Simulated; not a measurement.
The system is SiO2.

```xyz
9
Lattice="4.9166 0.0000 0.0000 -2.4583 4.2579 0.0000 0.0000 0.0000 5.4316" Properties=species:S:1:pos:R:3 pbc="T T T"
Si    2.3049    0.0000    3.6211
Si    1.3058    2.2618    0.0000
Si   -1.1524    1.9961    1.8105
O     3.2409    0.6154    2.4561
O     2.7632    2.4989    0.6455
O     1.3708    1.1435    4.2666
O     0.3049    1.7589    1.1650
O     0.7826    3.6424    4.7861
O    -1.0875    3.1144    2.9756
```

The cell comes from a database or a generator and needn't be the stable form of this composition.

A run of the program on this cell left the log below. Logs are shortened: lines on timing, memory, paths and dates and some standing lists are left out, and cuts for length are marked.

```text
Warning: RAYON_NUM_THREADS=4 ignored (pool sized by the plan → 4); use --threads N
scf.n_extra_bands = 22 over 24 filled bands (N_el = 48.0): the run solves 46 bands
Engine: dft, x86_64-unknown-linux-gnu
Pseudopotentials: kind: paw
Pseudopotential: Si, paw, valence charge 4, recommended cutoff 420 eV (normal), Si.paw
Pseudopotential: O, paw, valence charge 6, recommended cutoff 420 eV (normal), O.paw
Functional definition: PBEsol
  exchange = pbesol_x
  correlation = pbesol_c
Crystal: 9 atoms, lattice volume = 113.706 Å³
Basis set: ecut = 420 eV, 2209 PW (Γ), exchange–correlation on 72×72×80 points (8 copies of the dense FFT grid, shifted against one another)
Bands: 46, of which v1, the nominal top of the filled ones, is band 24 counted from 1 (23 counted from 0)
Symmetry: 6 space group operations
Space group: P3221 (ITA 154), of the structure as read, at distance tolerance 4.8e-5 Å
k-points: 27 of 180 (time reversal used)
Non-local potential: Si, projectors of the file, l = 0: 2, l = 1: 2, l = 2: 2
Non-local potential: O, projectors of the file, l = 0: 2, l = 1: 2, l = 2: 1
PAW form: soft (Blöchl's): semilocal exchange-correlation on the pseudo side does not see the compensation charge
PAW frozen core: Si, regenerated for the run's functional, and the local potential with it (the file was generated under x = pbe(κ = 0.804, μ = 0.2195149727645171), c = pbe(β = 0.06672455060314922))
PAW frozen core: O, regenerated for the run's functional, and the local potential with it (the file was generated under x = pbe(κ = 0.804, μ = 0.2195149727645171), c = pbe(β = 0.06672455060314922))
[... 26 lines left out ...]
  E_hartree    = 1052.707411
  E_xc         = -605.195155
  E_vxc        = -706.695787  (∫ρ·V_xc dr)
  E_paw        = -2418.118607  (= ΣΔE_a)
  E_vpaw       = -230.035678  (= ΣTr[D̂ρ^β])
  E_aug_tail   = 0.015611  (compensation charges beyond the density's cutoff)
  E_ewald      = -1890.097155
  E_core_change = 0.306409  (= ΣΔE_core)
  E_smearing   = -0.000000  (= −TS)
  E_closure    = 0.000000  (closes the sum)
  Σ components = -5239.827386   (vs F -5239.827386, Δ=0.00e0)
--- Forces (eV/Å), atoms counted from 1 ---
  atom   1  Si     0.05645298    -0.00000000     0.00000000
  atom   2  Si    -0.02822649    -0.04888972    -0.00000000
  atom   3  Si    -0.02822649     0.04888972     0.00000000
  atom   4  O      0.08517732    -0.12677274    -0.09474743
  atom   5  O      0.06719976     0.13715210    -0.09474743
  atom   6  O     -0.15237708    -0.01037935    -0.09474743
  atom   7  O      0.06719976    -0.13715210     0.09474743
  atom   8  O      0.08517732     0.12677274     0.09474743
  atom   9  O     -0.15237708     0.01037935     0.09474743
  max |Σ_I F_I| component: 6.94e-17 eV/Å
--- Stress (GPa, compression-positive) ---
        2.734654       0.000000       0.000000
        0.000000       2.734654       0.000000
        0.000000       0.000000       2.457017
  P = ⅓ Tr σ = 2.6421 GPa (26.421 kbar)
--- Band table (eV; the first three rows and the last of 27) ---
  k-point 0: bands = ["-16.9254", "-15.3904", "-15.3904", "-14.7237", "-14.6998", "-14.6998", "-5.8316", "-5.8316", "-3.0196", "-2.9879", "-2.8066", "-2.8066", "-0.5478", "-0.5478", "-0.2972", "-0.0661", "0.9231", "0.9231", "0.9509", "1.3913", "1.3913", "1.7216", "2.0935", "2.0935", "8.2298", "11.5480", "11.5480", "11.9944", "11.9944", "13.2207", "13.8869", "14.4877", "14.8673", "14.8673", "15.5418", "15.5418", "16.3451", "17.1508", "17.1511", "17.1511", "17.2819", "17.2819", "18.8369", "18.8369", "20.0799", "20.7655"]
  k-point 1: bands = ["-16.8469", "-15.8386", "-15.0069", "-14.7231", "-14.7104", "-14.6880", "-6.4999", "-5.0096", "-3.1765", "-3.0528", "-3.0251", "-2.4978", "-0.6348", "-0.3555", "-0.2459", "0.0704", "0.7351", "0.8453", "0.9089", "1.0222", "1.3737", "1.8204", "2.1332", "2.2840", "8.6252", "11.3670", "11.5651", "11.6356", "12.3202", "13.1842", "13.4647", "14.5211", "14.5512", "14.8000", "15.3954", "15.9255", "16.1667", "16.6639", "17.1553", "17.4146", "17.4995", "17.6808", "18.3774", "19.4218", "19.9327", "19.9630"]
  k-point 2: bands = ["-16.6198", "-16.2693", "-14.7808", "-14.7213", "-14.7175", "-14.6800", "-6.8774", "-4.1970", "-3.5555", "-3.1753", "-3.1498", "-2.2541", "-0.4782", "-0.2570", "-0.2044", "0.2908", "0.4869", "0.5579", "0.7012", "0.8748", "1.2232", "2.0624", "2.2831", "2.2887", "9.6037", "10.7436", "11.3229", "11.6461", "12.3563", "12.8022", "13.6823", "14.0583", "14.0745", "15.1359", "15.3208", "15.9814", "16.1495", "16.3030", "16.8205", "17.7136", "17.7845", "17.9738", "18.3513", "19.4242", "19.9723", "19.9988"]
  k-point 26: bands = ["-16.3288", "-15.8083", "-15.5898", "-14.8136", "-14.7762", "-14.7466", "-5.5201", "-5.0294", "-4.1398", "-2.8324", "-2.5857", "-2.5609", "-0.8754", "-0.4338", "-0.4077", "0.4188", "0.4482", "0.4837", "1.3264", "1.3298", "1.5022", "1.7273", "1.7737", "1.9673", "11.2057", "11.8157", "12.0163", "12.3251", "12.4421", "12.4913", "13.2228", "13.3630", "13.8509", "13.8922", "14.1667", "14.4315", "15.7679", "16.2690", "16.9433", "18.2047", "18.5647", "19.1336", "19.1720", "19.5145", "19.9998", "20.1274"]
```

Problem. What input gives this log?

Solution. Band structure with PBEsol, no spin polarisation. The files as run (others can give the same):

input.yaml
```yaml
crystal:
  lattice:
    - [4.9165578074, 0.0, 0.0]
    - [-2.4582789037, 4.2578639604, 0.0]
    - [0.0, 0.0, 5.4316252501]
  atoms:
    - { symbol: Si, position: [0.46879823, 0.0, 0.6666666667] }
    - { symbol: Si, position: [0.53120177, 0.53120177, 0.0] }
    - { symbol: Si, position: [0.0, 0.46879823, 0.3333333333] }
    - { symbol: O, position: [0.73143979, 0.14453836, 0.4521804] }
    - { symbol: O, position: [0.85546164, 0.58690143, 0.1188470667] }
    - { symbol: O, position: [0.41309857, 0.26856021, 0.7855137333] }
    - { symbol: O, position: [0.26856021, 0.41309857, 0.2144862667] }
    - { symbol: O, position: [0.58690143, 0.85546164, 0.8811529333] }
    - { symbol: O, position: [0.14453836, 0.73143979, 0.5478196] }
hamiltonian:
  xc: pbesol
  pseudopotentials: { kind: paw }
kpoints:
  mp_grid: { grid: [6, 6, 5] }
  band_path:
    path:
      - [[0.0, 0.0, 0.0], [0.5, 0.0, 0.0], [0.3333333333, 0.3333333333, 0.0], [0.0, 0.0, 0.0], [0.0, 0.0, 0.5], [0.5, 0.0, 0.5], [0.3333333333, 0.3333333333, 0.5], [0.0, 0.0, 0.5]]
      - [[0.5, 0.0, 0.5], [0.5, 0.0, 0.0]]
      - [[0.3333333333, 0.3333333333, 0.0], [0.3333333333, 0.3333333333, 0.5]]
    npoints: 10
scf:
  occupations: { method: fermi_dirac, width: 0.05 }
  n_extra_bands: 22
output:
  forces: true
  stress: true
  eigenvalues: true
  fatbands: true
```

Potentials or basis: built-in PAW.
Launch:
```bash
$ dft run input.yaml --threads 4 --pin off --max-ram 11264MiB --backend cpu --events-out ev --progress --plain --runs-dir out
```

Caveat: the pressure holds a Pulay correction of +0.6 GPa for the finite cutoff; the PAW data sets come from PBE, with cores solved anew for the run's functional, which leaves a small shift of forces and pressure.

Timing: the PBEsol band structure behind this (9 atoms in its input) took 8.7 s on 4 threads of Intel Xeon 6975P-C (Granite Rapids), with a peak memory of 0.61 GiB. The host was shared, and the program was a development build.
